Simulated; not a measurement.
# LuN (rocksalt structure)

**What was measured.** A cell as deposited of cubic LuN (space group Fm-3m), temperature not stated, from the Crystallography Open Database (1963), has a = 4.766 Å and 13.53 Å³/atom.

Method: PBE, scalar-relativistic; no spin polarisation; PAW, 420 eV, Γ-centred 12×12×12 mesh, 0.05 eV Gaussian smearing. The datasets are the program's generated set soft_2.

```cif
data_structure
_symmetry_space_group_name_H-M 'P 1'
_symmetry_Int_Tables_number 1
_cell_length_a 3.3672
_cell_length_b 3.3672
_cell_length_c 3.3672
_cell_angle_alpha 60.000
_cell_angle_beta 60.000
_cell_angle_gamma 60.000
_cell_volume 26.99
loop_
_atom_site_label
_atom_site_type_symbol
_atom_site_fract_x
_atom_site_fract_y
_atom_site_fract_z
_atom_site_occupancy
Lu1 Lu 0.50000 0.50000 0.50000 1
N1 N 0.00000 0.00000 0.00000 1
```

The start was a prototype's sites filled with these elements; the Crystallography Open Database holds the compound in this structure.

The geometry was relaxed with PBE and stays fixed; the gap of the first row includes a band path, the others are on their meshes. A negative pressure means that the level wants a smaller cell.

```json
{"level": "PBE", "k-mesh": "12×12×12", "gap (eV)": "metal", "P (GPa)": "0.0", "f electrons (Löwdin)": "13.98", "rough cost (core-min)": "–"}
{"level": "LDA", "k-mesh": "12×12×12", "gap (eV)": "metal", "P (GPa)": "-11.6", "f electrons (Löwdin)": "13.98", "rough cost (core-min)": "0.029"}
{"level": "PBEsol", "k-mesh": "12×12×12", "gap (eV)": "metal", "P (GPa)": "-6.5", "f electrons (Löwdin)": "13.98", "rough cost (core-min)": "0.03"}
{"level": "PBE with spin–orbit coupling", "k-mesh": "12×12×12", "gap (eV)": "metal", "P (GPa)": "-0.5", "f electrons (Löwdin)": "13.97", "rough cost (core-min)": "0.2"}
```

Task: Give the gap and the pressure for r²SCAN (12×12×12, 500 eV).

Result: Gap 0.26 eV, pressure -2.9 GPa; cost about 4 core-seconds.

**Reading the ladder.**

To first order a pressure P at this geometry moves the equilibrium volume by ΔV/V ≈ P/B0, with B0 = 171 GPa from PBE's equation of state: PBE with spin–orbit coupling −0.55/170.7 = −0.3 %, about 13.5 Å³/atom; r²SCAN −2.86/170.7 = −1.7 %, about 13.3 Å³/atom; PBEsol −6.48/170.7 = −3.8 %, about 13.0 Å³/atom; LDA −11.64/170.7 = −6.8 %, about 12.6 Å³/atom (from 13.50). These are estimates, not relaxations, and those over 6 % overshoot where the cell shrinks, since it stiffens.

The database's cell has 13.53 Å³/atom; among these estimates PBE comes closest, with PBE with spin–orbit coupling about as close.

The pressures rise from LDA over PBEsol to PBE. The gradient terms favour an uneven density and so weaken the binding; PBEsol's are smaller than PBE's, and LDA has none.

**Against experiment.** PBE gives 4.762 Å and 13.50 Å³/atom, −0.3 % in volume (−0.1 % in length) from the database's cell. Agreement this close is partly luck: the calculation is for a static lattice, the crystal has zero-point motion and thermal expansion.

A gap on the mesh alone may close between its points.

Pressures are a third of the stress tensor's trace; costs are rough, on shared cores (Intel(R) Xeon(R) 6975P-C (Granite Rapids)).
